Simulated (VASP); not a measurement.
The system is NiO2.

```
Ni O
1.0
     2.43770   -1.40705    0.00000
     2.43770    1.40705    0.00000
    -1.60732    0.00000    4.52531
Ni O
1 2
Cartesian
  0.0000 0.0000 0.0000
  0.0413 0.0000 3.4800
  3.2268 0.0000 1.0453
```

| Quantity | Value |
| --- | --- |
| Program | VASP 6.6.1 |
| Task | single point |
| Functional | PBE |
| Potentials or basis | VASP PAW PBE potentials, release 64 (Ni, O) |
| Cutoff | 520 eV |
| k mesh | 11 × 11 × 6 |
| Occupations | fermi-dirac, width 0.05 eV |
| Spin | collinear spin, ferromagnetic start |
| Starting moments | [1.0, 0.0, 0.0] μB |

On this cell: pressure -9.3 GPa; largest force 1.685 eV/Å; net moment 0.00 μB per cell; band gap on the k mesh 0.72 eV, indirect (least direct gap 0.87 eV).

The same run follows on a disturbed copy (atoms moved at random, drawn with an rms of 0.05 Å):

```
CELL_PARAMETERS angstrom
2.43770 -1.40705 0.00000
2.43770 1.40705 0.00000
-1.60732 0.00000 4.52531
ATOMIC_POSITIONS crystal
Ni 0.01786 0.99624 0.00669
O 0.26107 0.27106 0.77033
O 0.74577 0.74526 0.24775
```

What changes?

The energy moves by +50.2 meV/atom; pressure -12.5 GPa; largest force 2.305 eV/Å; net moment 0.00 μB per cell; band gap on the k mesh 0.64 eV, indirect (least direct gap 0.77 eV).

Forces on the atoms (eV/Å):
```
Ni  -0.140  0.652  0.246
O   -0.158 -0.395  2.025
O    0.298 -0.257 -2.271
```

Stress tensor (GPa, compression positive):
```
 -9.70   0.21   2.48
  0.21  -8.28   0.72
  2.48   0.72 -19.55
```

Caveats: an odd mesh through Γ misses points on the zone boundary, where band edges often lie; forces of over 1 eV/Å show positions far from the minimum, so gaps and moduli don't describe the material at rest (some runs).

Of two timed runs behind this (PBE single point; inputs of 3 atoms), the shorter took 3 min of wall time and the longer 6.2 min, on one MPI rank of Intel Xeon Platinum 8488C (Sapphire Rapids). Launch command: `mpirun -np 1 vasp_std > vasp.out`. The hosts were shared with other jobs, which can slow a run.
